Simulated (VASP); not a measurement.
Crystal: InTe.

```
Te In
1.0
     0.00000    3.08000    3.08000
     3.08000    0.00000    3.08000
     3.08000    3.08000    0.00000
Te In
1 1
Cartesian
  3.0800 3.0800 3.0800
  0.0000 0.0000 0.0000
```

Base run:

```yaml
Program: VASP 6.6.1
Functional: revTPSS
Potentials_or_basis: VASP PAW PBE potentials, release 64 (Te, In_d)
Cutoff: 520 eV
k_mesh: 8 × 8 × 8
Occupations: fermi-dirac, width 0.05 eV
Spin: no spin polarisation
```

Its results: pressure 0.7 GPa.

Question: The run is repeated on the same cell with these changes: functional from revTPSS to MS2; further incar settings from ALGO = Normal; EDIFF = 1e-06 to ALGO = Normal; EDIFF = 1e-06; NBANDS = 16. What comes out?

Answer: Pressure -0.1 GPa.

Caveats: the PAW data sets were made with another functional, which shifts forces and pressure a little.

Wall times with 2 atoms in the input: MS2 band structure, 3.4 min; revTPSS band structure, 3.9 min. They ran on one MPI rank of Intel Xeon Platinum 8259CL (Skylake/Cascade Lake). This isn't a like-for-like benchmark. The hosts were shared, so the times are rough.
